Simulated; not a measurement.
## TiPt: equation of state with PBE

TiPt:

```
Pt Ti
1.0
     3.19200    0.00000    0.00000
     0.00000    3.19200    0.00000
     0.00000    0.00000    3.19200
Pt Ti
1 1
Direct
  0.00000 0.00000 0.00000
  0.50000 0.50000 0.50000
```

```yaml
Program: an electronic-structure code
Task: equation of state
Functional: PBE
Potentials_or_basis: all-electron LAPW, scalar-relativistic
Basis_error_allowed: 0.0005 eV/atom
k_mesh: 8 × 8 × 8
Occupations: fermi-dirac, width 0.05 eV
Spin: no spin polarisation
```

```yaml
Equilibrium_volume: 16.08 Å³/atom
Bulk_modulus: 182 GPa
Pressure_derivative_of_the_bulk_modulus: 4.6
```

Energy against volume, from the lowest point:
| volume (Å³/atom) | energy (meV/atom) |
| --- | --- |
| 15.286 | 23.95 |
| 15.611 | 7.56 |
| 15.936 | 0.00 |
| 16.261 | 0.33 |
| 16.587 | 7.70 |
| 16.912 | 21.37 |
| 17.237 | 40.64 |

All runs of the series together: 3.8 min on 1 thread of Intel(R) Xeon(R) Processor @ 2.50GHz (Skylake/Cascade Lake) (shared host).

The run has no spin-orbit coupling, so splittings on Pt are missing.
